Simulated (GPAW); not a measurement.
The system is SiO2.

```
CELL_PARAMETERS angstrom
5.06052 0.00000 0.00000
-2.53026 4.38254 0.00000
0.00000 0.00000 5.54135
ATOMIC_POSITIONS crystal
Si 0.50000 0.00000 0.00000
Si 0.50000 0.50000 0.66667
Si 0.00000 0.50000 0.33333
O 0.20861 0.79139 0.16667
O 0.20861 0.41721 0.50000
O 0.41721 0.20861 0.83333
O 0.79139 0.20861 0.16667
O 0.79139 0.58279 0.50000
O 0.58279 0.79139 0.83333
```

The cell comes from a database or a generator and needn't be the stable form of this composition.

| Quantity | Value |
| --- | --- |
| Program | GPAW 26.7.0 |
| Task | relaxation of cell and atoms |
| Functional | PBEsol |
| Potentials or basis | PAW data sets generated in the run's folder for this functional |
| Cutoff | 800 eV |
| Basis | pw |
| k mesh | 4 × 4 × 3 |
| Occupations | fermi-dirac, width 0.05 eV |
| Spin | no spin polarisation |

At the start: pressure 5.8 GPa; volume 13.66 Å³/atom.

Question: How do energy, volume and symmetry change on relaxing?

Answer: Over 5 steps the energy falls by 8.3 meV/atom and the volume is 14.01 Å³/atom (+2.6 %); space group P6_422 (No. 181, to 0.05 Å).

The path:
```tsv
step	energy change (eV)	largest force (eV/Å)	pressure (GPa)	volume (Å³)
1	0.0000	0.3504	5.83	122.90
2	-0.0196	0.2800	5.03	123.19
3	-0.0653	0.0662	1.14	124.71
4	-0.0661	0.0678	1.03	124.80
5	-0.0743	0.0275	-0.11	126.08
```

Final structure:
```
CELL_PARAMETERS angstrom
5.10335 0.00000 0.00000
-2.55168 4.41963 0.00000
0.00000 0.00000 5.59006
ATOMIC_POSITIONS crystal
Si 0.50000 0.00000 0.00000
Si 0.50000 0.50000 0.66667
Si 0.00000 0.50000 0.33333
O 0.20670 0.79331 0.16667
O 0.20668 0.41337 0.50000
O 0.41339 0.20669 0.83333
O 0.79330 0.20669 0.16667
O 0.79332 0.58663 0.50000
O 0.58661 0.79331 0.83333
```

Caveat: the k mesh is coarse; the real-space grid changes only in steps as the cell moves.

The PBEsol cell relaxation behind this (9 atoms in its input) needed 8.2 min on one thread of Arm Neoverse V1. The host was shared with other jobs, which can slow a run.
